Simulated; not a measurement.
# TiPd: a hydrostatic pressure series

The task here is to estimate one member of a computed series from the others.

Method: DFT r2SCAN, scalar-relativistic, plane waves, PAW.

1 further run of the same task is left out (set aside as unsound or not needed).

### The starting structure

The structure is cubic, space group Pm-3m (No. 221). Conventional cell: a = 3.155 Å, b = 3.155 Å, c = 3.155 Å, α = 90.00°, β = 90.00°, γ = 90.00°. Around Ti (site symmetry m-3m) lie 8 Pd at 2.73 Å. Pd (site symmetry m-3m) has 8 Ti at 2.73 Å in its first shell of neighbours.

Structure file:

```cif
data_structure
_symmetry_space_group_name_H-M 'P 1'
_symmetry_Int_Tables_number 1
_cell_length_a 3.1554
_cell_length_b 3.1554
_cell_length_c 3.1554
_cell_angle_alpha 90.000
_cell_angle_beta 90.000
_cell_angle_gamma 90.000
_cell_volume 31.42
loop_
_atom_site_label
_atom_site_type_symbol
_atom_site_fract_x
_atom_site_fract_y
_atom_site_fract_z
_atom_site_occupancy
Ti1 Ti 0.50000 0.50000 0.50000 1
Pd1 Pd 0.00000 0.00000 0.00000 1
```

This cell was relaxed beforehand with the same method: volume 15.71 Å³/atom, gap on the mesh none (metal).

Set-up of the first run:

Input file input.yaml:

```yaml
crystal:
  lattice:
    - [3.1755413754, 0.0, 0.0]
    - [0.0, 3.1755413754, 0.0]
    - [0.0, 0.0, 3.1755413754]
  atoms:
    - { symbol: Ti, position: [0.5, 0.5, 0.5] }
    - { symbol: Pd, position: [0.0, 0.0, 0.0] }
basis:
  ecutwfc: 500
kpoints:
  mp_grid: { grid: [14, 14, 14] }
hamiltonian:
  xc: r2scan
scf:
  occupations: { method: gaussian, width: 0.1 }
output:
  forces: true
  stress: true
  eigenvalues: true
relax:
  adjacent_minimum: "off"
  f_tol: 0.008
  max_steps: 50
  cell: { stress_tol: 0.08, p_target: -2.0 }
```

Command:

```console
> dft run input.yaml --threads 1 --pin off --max-ram 2560MiB --backend cpu --events-out ev --progress --plain --runs-dir out
```

Steps of the session up to this table: -2 GPa; Relaxing at 2 GPa; Target pressure 5 GPa; Target pressure 10 GPa; Relaxing at 20 GPa; Target pressure 40 GPa.

One table of the session follows, with a row left open; its other results are not shown here.

Lengths are those of the vectors of the cell that was run:

```
P (GPa)  V (Å³/atom)  a (Å)  b (Å)  c (Å)  ΔH (eV/atom)
     -2        15.91  3.169  3.169  3.169        -0.197
      0        15.71  3.155  3.155  3.155         0.000
      2        15.52  3.143  3.143  3.143         0.195
      5        15.27  3.125  3.125  3.125         0.483
     10        14.88  3.099  3.099  3.099         0.953
     20            ?      ?      ?      ?             ?
     40        13.28  2.984  2.984  2.984         3.575
```

Estimate the missing values for P (GPa) = 20.

Worked estimate for «V (Å³/atom)». A straight line through the neighbours (10, 14.88) and (40, 13.28) gives 14.88 + (13.28 − 14.88) × (20 − 10) / (40 − 10) = 14.35; a parabola fitted to 3 rows on both sides gives 14.21.

The run gave: V (Å³/atom): 14.24; a (Å): 3.054; b (Å): 3.054; c (Å): 3.054; ΔH (eV/atom): 1.861. In «V (Å³/atom)» the line misses by +0.11 and the parabola by -0.03.

ΔH is E + PV over the energy at zero pressure; a, b and c are the vectors of the computed cell. 

Timing: 7 timed runs behind this (inputs of 2 atoms) took 37 to 63 s of wall time each (median 60 s), on one thread of Arm Neoverse N1 or Arm Neoverse V2. For example: r2SCAN cell relaxation, 37 s. The hosts were shared with other jobs. The program was a development build.
